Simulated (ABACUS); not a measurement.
DyAl:

```
Dy Al
1.0
     3.58356    0.00000    0.00000
     0.00000    3.58356    0.00000
     0.00000    0.00000    3.58356
Dy Al
1 1
Direct
  0.50000 0.50000 0.50000
  0.00000 0.00000 0.00000
```

The cell comes from a database or a generator and needn't be the stable form of this composition.

| Item | Value |
| --- | --- |
| Program | ABACUS 3.10.1 |
| Task | single point |
| Functional | PBE |
| Potentials or basis | PseudoDojo NC SR 0.4.1 PBE standard, lanthanides 3+ (f in core) |
| Cutoff | 639 eV |
| Density cutoff | 2558 eV |
| Basis | plane waves |
| k mesh | 8 × 8 × 8 |
| Occupations | fermi-dirac, width 0.05 eV |
| Spin | collinear spin, ferromagnetic start |
| Starting moments | [1.0, 1.0] μB |

On this cell: largest force zero by symmetry; net moment 0.00 μB per cell; band gap on the k mesh none (metal or under the smearing width).

The same run follows on a disturbed copy (atoms moved at random, drawn with an rms of 0.05 Å):

```
Dy Al
1.0
     3.58356    0.00000    0.00000
     0.00000    3.58356    0.00000
     0.00000    0.00000    3.58356
Dy Al
1 1
Direct
  0.50602 0.50718 0.50053
  0.00562 0.00389 0.00366
```

Problem. What changes?

Solution. The energy (extrapolated to zero smearing) moves by +0.3 meV/atom; largest force 0.067 eV/Å; net moment 0.00 μB per cell; band gap on the k mesh none (metal or under the smearing width).

Forces on the atoms (eV/Å):
```
Dy  -0.006 -0.048  0.046
Al   0.006  0.048 -0.046
```

Caveats: the magnetic or orbital state may not be the lowest; all typed moments are zero, and the program then starts from 1 μB on every atom; there are fewer bands than atomic start orbitals, so a level may be missed at k points of high symmetry; spin-orbit coupling is left out, which moves the levels of the heavy elements; the 4f electrons are frozen in the core as for a trivalent ion, so they carry no moment and show no levels.

Cost: of two timed runs behind this (PBE single point; inputs of 2 atoms), the shorter took 4.9 s of wall time and the longer 31 s, on 4 MPI ranks of Intel Xeon 6975P-C (Granite Rapids). Launch command: `OMP_NUM_THREADS=1 mpirun -np 4 abacus > log`. The hosts were shared with other jobs.
